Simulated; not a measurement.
Runs of the program on PtS2. The structure is trigonal, space group P-3m1 (No. 164). The conventional cell has a = 3.543 Å, b = 3.543 Å, c = 5.039 Å, α = 90.00°, β = 90.00°, γ = 120.00°. Pt (site symmetry -3m) is surrounded by 6 S at 2.34 Å. S (site symmetry 3m) is surrounded by 3 Pt at 2.34 Å.

| task | level | spin | cell | k mesh | smearing | points for each segment of the path | atoms under strain | gap on the mesh (eV) | pressure (GPa) | relaxed volume (Å³/atom) | largest force (eV/Å) |
| --- | --- | --- | --- | --- | --- | --- | --- | --- | --- | --- | --- |
| Born charges and dielectric tensor | PBEsol | off | as given | 9 × 9 × 5 | fixed | - | - | 0.95 | - | - | - |
| band structure | PBEsol | SOC, no magnetisation | as given | 7 × 7 × 4 | fermi-dirac 0.05 eV | 14 | - | 0.81 | 6.4 | - | 0.97 |
| phonons | PBEsol | off | as given | 7 × 7 × 4 | fixed | - | - | 0.76 | - | - | - |
| band structure | BLYP | off | as given | 9 × 9 × 5 | fermi-dirac 0.05 eV | 14 | - | 1.03 | 19.3 | - | 1.84 |
| elastic constants | PBEsol | off | as given | 7 × 7 × 4 | fixed | - | clamped | 0.76 | 6.4 | - | 0.95 |
| band structure | LDA | SOC, no magnetisation | as given | 7 × 7 × 4 | fermi-dirac 0.05 eV | 14 | - | (a) | 3.6 | - | 0.82 |
| relaxation of cell and atoms | PBEsol | off | relaxed | 9 × 9 × 5 | fermi-dirac 0.05 eV | - | - | 0.28 | 0.0 | 17.52 | - |
| relaxation of cell and atoms | RPBE | off | relaxed | 9 × 9 × 5 | fermi-dirac 0.05 eV | - | - | (b) | 0.0 | 27.23 | - |
| Born charges and dielectric tensor | PBE | off | as given | 9 × 9 × 5 | fixed | - | - | 1.02 | - | - | - |
| band structure | PBEsol | off | as given | 9 × 9 × 5 | fermi-dirac 0.05 eV | 14 | - | 0.95 | 6.4 | - | 0.95 |
| single point | PBEsol | off | as given | 9 × 9 × 5 | gaussian 0.02 eV | - | - | 0.95 | 6.4 | - | 0.95 |
| relaxation of cell and atoms | revPBE | off | relaxed | 9 × 9 × 5 | fermi-dirac 0.05 eV | - | - | 1.77 | 0.0 | 29.45 | - |

Alike in all rows: potentials or basis built-in PAW; cutoff (eV) 420.

Estimate the missing entries.

(a) 0.77; (b) 1.72.

Caveats: the PAW data sets come from PBE, with cores solved anew for the run's functional, which leaves a small shift of forces and pressure (some runs); spin-orbit coupling is left out, which moves the levels of the heavy elements (some runs); odd divisions of the mesh miss points on the zone boundary, where band edges often lie, so the gap on the mesh can be too wide (some runs); the plane-wave basis is chosen anew once the cell has moved, so the energies of steps on either side of that aren't comparable (some runs); the volume moved by over 15 % (some runs); this functional lacks dispersion, which binds the layers, so the pressure and a relaxed spacing across them are unreliable, and here the layers came unbound (some runs); so large a pressure means that the cell lies far from this level's equilibrium, or that cutoff or potentials fall short (some runs).

A k mesh can miss the band edges, and rows without SOC leave out spin-orbit coupling on Pt.

Timing: 12 timed runs behind this took 2.3 s to 2.2 min of wall time each (median 18 s), on 1 to 2 threads of various AMD EPYC, Arm Neoverse and Intel Xeon processors. For example: BLYP band structure (3 atoms), 2.3 s on 2 threads; PBEsol elastic-constant run (3 atoms), 3.5 s on 2 threads; PBEsol cell relaxation (3 atoms), 6.5 s on 2 threads; RPBE cell relaxation (3 atoms), 18 s on 2 threads; revPBE cell relaxation (3 atoms), 28 s on 2 threads; PBEsol phonon run, 83 s on 2 threads. Launch command of the longest: `dft run input.yaml --threads 1 --pin off --max-ram 3584MiB --backend cpu --events-out ev --progress --plain --runs-dir out`. The times give a sense of scale, and aren't a controlled comparison. The hosts were shared, so the times are rough. The program was a development build.
